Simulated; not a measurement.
# Relaxing Hf2Co

All numbers below come from an electronic-structure code, DFT PBE, scalar-relativistic, plane waves, PAW. (420 eV cutoff, 8×8×8 k-mesh, Gaussian smearing of 0.10 eV, collinear spin)

What was changed in Ti2Co: Ti → Hf on all its sites, cell and atoms relaxed.

Spin-orbit coupling is left out, which matters for the bands and energies of heavy elements.

Command:

```bash
dft run input.yaml --threads 1 --pin off --max-ram 2560MiB --backend cpu --events-out ev --progress --plain --runs-dir out
```

Input:

```yaml
crystal:
  lattice:
    - [0.0, 3.9094976775, 3.9094976775]
    - [3.9094976775, 0.0, 3.9094976775]
    - [3.9094976775, 3.9094976775, 0.0]
  atoms:
    - { symbol: Hf, position: [0.125, 0.125, 0.125] }
    - { symbol: Hf, position: [0.625, 0.125, 0.125] }
    - { symbol: Hf, position: [0.125, 0.125, 0.625] }
    - { symbol: Hf, position: [0.125, 0.625, 0.125] }
    - { symbol: Co, position: [0.5, 0.5, 0.5], spin: 1.87 }
    - { symbol: Co, position: [0.75, 0.75, 0.75], spin: 1.87 }
basis:
  ecutwfc: 420
kpoints:
  mp_grid: { grid: [8, 8, 8] }
hamiltonian:
  xc: pbe
scf:
  occupations: { method: gaussian, width: 0.1 }
output:
  forces: true
  stress: true
  eigenvalues: true
  populations: true
magnetization:
  spin_polarized: true
relax:
  adjacent_minimum: "off"
  f_tol: 0.01
  max_steps: 60
  cell: { stress_tol: 0.1 }
```

F is the free energy. Steps run on the plane waves of an earlier cell, but the last one, and at times one on the way, on a freshly chosen basis, so a repeated geometry can differ a little in energy.

Steps:

| step | F − F(1) (eV) | largest force component (eV/Å) | V (Å³/atom) | P (GPa) |
| --- | --- | --- | --- | --- |
| 1 | 0.0000 | 0.000 | 19.918 | 0.21 |
| 2 | 0.0001 | 0.000 | 19.998 | -0.13 |
| 3 | -0.0001 | 0.000 | 19.968 | 0.00 |
| 4 | -0.0002 | 0.000 | 19.968 | 0.00 |

Relaxed structure:

```xyz
6
Lattice="0.0000 3.9128 3.9128 3.9128 0.0000 3.9128 3.9128 3.9128 0.0000" Properties=species:S:1:pos:R:3 pbc="T T T"
Hf    0.9782    0.9782    0.9782
Hf    0.9782    2.9346    2.9346
Hf    2.9346    2.9346    0.9782
Hf    2.9346    0.9782    2.9346
Co    3.9128    3.9128    3.9128
Co    5.8692    5.8692    5.8692
```

Symmetry: Fd-3m, No. 227, cubic system. Conventional cell: a = 7.826 Å, b = 7.826 Å, c = 7.826 Å, α = 90.00°, β = 90.00°, γ = 90.00°. Hf (site symmetry -3m) is surrounded by 6 Hf at 2.77 Å. Co (site symmetry -43m) is surrounded by 12 Hf at 3.24 Å and 4 Co at 3.39 Å.

The run converged. It took 3.7 min on 1 thread of Intel(R) Xeon(R) Processor @ 2.70GHz, with other jobs on the host, peak memory 0.8 GiB.